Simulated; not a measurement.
A crystal relaxed with r2SCAN+rVV10 in a PAW code has space group Cmcm (No. 63) and a = 3.853 Å, b = 10.854 Å, c = 3.843 Å.

```csv
atom,site,x,y,z
Ge,4c,0.0000,0.1355,0.7500
Xx,4c,0.0000,0.3525,0.7500
```

The r2SCAN gap is indirect, 0.54 eV (T–Y (0.32 of the way from T) to Y), below the direct gap of 1.19 eV at T–Y (0.32 of the way from T). HSE06 gives an indirect gap of 0.83 eV, from T–Y (0.32 of the way from T) to Y; the least direct gap is 1.46 eV at T–Y (0.32 of the way from T). Meshes: r2SCAN 8×8×6, HSE06 6×6×4.

Q: Which element is Xx?
A. Se
B. O
C. S
D. Te

A: C. Xx is S: GeS (Cmcm) from a database structure. Around Ge lie 5 S at 2.36–2.72 Å; around S lie 5 Ge at 2.36–2.72 Å.

(Simulation; spin polarisation is off.)

Spin-orbit coupling is left out.

Where an edge lies off the special points, it is a point of the mesh or the k point where a search put PBE's edge or least direct gap, reused for the other functionals, whose own edges may lie a little apart.

The meshes of the hybrids are coarse, so their gaps aren't converged to the digits shown.

Run times: 7 timed runs behind this (inputs of 4 atoms) needed 6.1 s to 3.9 min of wall time each (median 18 s), on 2 threads of Arm Neoverse V1. For example: PBE band structure, 8.1 s; HSE06 single point, 3.6 min. Each time covers all that its run computed. The hosts were shared, and the program was a development build.
